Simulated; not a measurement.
# Rb-87 NMR of the central transition in RbAlH8N4

Cell: a computed structure from the Materials Project (it need not be an observed phase).

Space group P4/n:1 (No. 85); a = 7.9792, c = 5.1341 Å.

```
site  Wyckoff  site symmetry       x       y       z
  Rb       2c            4..  0.0000  0.5000  0.6240
  Al       2a           -4..  0.5000  0.5000  0.0000
  H5       8g              1  0.2144  0.5267  0.1406
  H6       8g              1  0.4597  0.3299  0.6045
   N       8g              1  0.4721  0.6837  0.7731
```

One atom of each set is listed.

Computed with an electronic-structure code: DFT, r2SCAN, plane waves and PAW, scalar-relativistic, 500 eV cutoff, Γ-centred 4×4×6 k-points, Fermi–Dirac smearing 0.02 eV.

Rb-87 has I = 3/2 and Q = 133.5 mb (Pyykkö 2018); at 7.05 T its Larmor frequency is ν₀ = 98.6 MHz. Only the quadrupole interaction is simulated: positions count from each site's isotropic chemical shift, and shift anisotropy, dipolar and J coupling are left out.

Question: Give C_Q, η, the quadrupolar product P_Q = |C_Q|(1 + η²/3)^½, the second-order isotropic shift and the breadth of the pattern (static powder) for each Rb site.

Answer: 

```
site    first shell  C_Q (MHz)     η  P_Q (MHz)  δ_QIS (ppm)  breadth (kHz)
  Rb  4 N at 3.25 Å       6.83  0.00       6.83         -120           61.7
```

δ_QIS = −(ν_Q²/30ν₀²)[I(I+1) − 3/4](1 + η²/3) × 10⁶ ppm with ν_Q = 3|C_Q|/[2I(2I−1)]; it falls as 1/B₀² in ppm, and the breadth as 1/B₀ in kHz.

An axis of threefold or higher order runs through Rb, so V_zz lies along it and η is zero.

The largest force is 0.4 eV/Å, so the atoms aren't at the calculated equilibrium and relaxing them would move these values. Without spin–orbit coupling (the program notes it for Rb) the gradients can shift by some per cent, and by up to a factor of two, as the program warns.

Time and hardware: a run of the calculation behind this (28 atoms in its input) took 52 s (wall time) on one thread of Intel Xeon 6975P-C (Granite Rapids). The command was `dft run input.yaml --threads 1 --pin off --max-ram 2560MiB --backend cpu --events-out ev --progress --plain --runs-dir out`. The host was shared, so the time is rough. The program was a development build.
